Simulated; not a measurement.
# ThGe₂ under several functionals and dispersion corrections (calculated)

Starting cell:

```xyz
6
Lattice="2.0319 -8.3530 0.0000 2.0319 8.3530 0.0000 0.0000 0.0000 4.1743" Properties=species:S:1:pos:R:3 pbc="T T T"
Ge    2.0319    3.3667    2.0872
Ge    2.0319   -3.3667    2.0872
Ge    2.0319    0.0000    0.0000
Ge    0.0000    0.0000    2.0872
Th    2.0319    6.0503    0.0000
Th    2.0319   -6.0503    0.0000
```

Plane waves and PAW, scalar-relativistic (no spin–orbit coupling), 6×6×6 k-mesh. No spin polarisation. In the setting of the table the starting cell (space group Cmmm) has 8.597 × 8.597 × 4.174 Å, angles 90.0 / 90.0 / 152.7°. Each functional was followed to zero pressure with shape and atoms relaxed, then fitted over four more volumes from -4 to +6 % of it, the range differing by functional.

(1) Order the functionals by equilibrium volume, smallest first.
A. PBE + D4
B. revPBE
C. r2SCAN + rVV10

(2) What are the cells and stiffnesses?

Answers

(1) A (22.87 Å³/atom), C (23.25 Å³/atom), B (23.95 Å³/atom).

(2) 
```tsv
functional	V0 (Å³/atom)	cell	B0 (GPa)	B′ from the pressures	gap on the mesh	cutoff (eV)
PBE + D4	22.87	8.509 × 8.509 × 4.122 Å, angles 90.0 / 90.0 / 152.6°	96	4.4	zero (metallic on this mesh)	420
r2SCAN + rVV10	23.25	8.683 × 8.683 × 4.120 Å, angles 90.0 / 90.0 / 153.3°	97	4.4	zero (metallic on this mesh)	500
revPBE	23.95	8.629 × 8.629 × 4.198 Å, angles 90.0 / 90.0 / 152.6°	85	4.5	zero (metallic on this mesh)	420
```

The volumes span 4.7 %, from PBE + D4 to revPBE. The stiffness doesn't follow the volume steadily: stiffest r2SCAN + rVV10 (97 GPa at 23.25 Å³/atom), softest revPBE (85 GPa at 23.95 Å³/atom), yet r2SCAN + rVV10 is stiffer than PBE + D4 in a larger cell (97 against 96 GPa). Pairwise dispersion terms leave out the screening by a metal's electrons, and so tend to pull metals in too far.

Caveats: pairwise dispersion coefficients are little tested past Rn (PBE + D4); the starting cell was relaxed in this study with PBE, without a dispersion term; the structure was taken from the Materials Project database, whose cells are computed, and wasn't matched to a measured crystal.

Points behind the fit for PBE + D4:

```
V (Å³/atom)  E − Emin (meV/atom)  P (GPa)
     22.411                 2.84     2.02
     22.868                 0.00     0.00
     23.325                 2.63    -1.82
     23.783                10.18    -3.45
     24.240                22.15    -4.91
```

Time and hardware: 18 of the runs behind this (inputs of 6 atoms) took 12 to 77 s of wall time each (median 27 s), on 8 threads of Arm Neoverse N1. Launch command: `dft run input.yaml --threads 8 --pin off --max-ram 12288MiB --backend cpu --events-out ev --progress --plain --runs-dir out`. The hosts were shared, and the program was a development build.
